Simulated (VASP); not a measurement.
The system is TiSi.

```
Ti Si
1.0
     3.79895    0.00000    0.00000
     0.00000    1.80670    2.13948
     0.00000   -1.80670    2.13948
Ti Si
1 1
Direct
  0.00000 0.04484 0.04484
  0.50000 0.55666 0.55666
```

The cell comes from a database or a generator and needn't be the stable form of this composition.

Base run:

* Program: VASP 6.6.1
* Functional: PBEsol
* Potentials or basis: VASP PAW PBE potentials, release 64 (Ti_sv, Si)
* Cutoff: 520 eV
* k mesh: 7 × 10 × 10
* Occupations: fermi-dirac, width 0.05 eV
* Spin: no spin polarisation
* Hubbard terms: Ti d U = 5 eV

Its results: band gap on the k mesh none (metal or under the smearing width); pressure 4.4 GPa; largest force 0.059 eV/Å.

Q: After a change of settings the same cell gave: band gap on the k mesh none (metal or under the smearing width); pressure 6.5 GPa; largest force 0.063 eV/Å. Which change was it?
A. hubbard terms from Ti d U = 5 eV to Ti d U = 6 eV
B. hubbard terms from Ti d U = 5 eV to none
C. hubbard terms from Ti d U = 5 eV to Ti d U = 4 eV

A: A.

Caveats: the PAW data sets were made with another functional, which shifts forces and pressure a little; U without spin polarisation on a metal has little footing; the U is typed as a test and isn't derived for this compound.

Wall times with 2 atoms in the input: PBEsol single point, 68 s; PBEsol+U single point (6 runs), 84 s to 1.7 min each. They ran on one MPI rank of Intel Xeon Platinum 8488C (Sapphire Rapids). Launch command: `mpirun -np 1 vasp_std > vasp.out`. The times give a sense of scale, and aren't a controlled comparison. The hosts were shared with other jobs, which can slow a run.
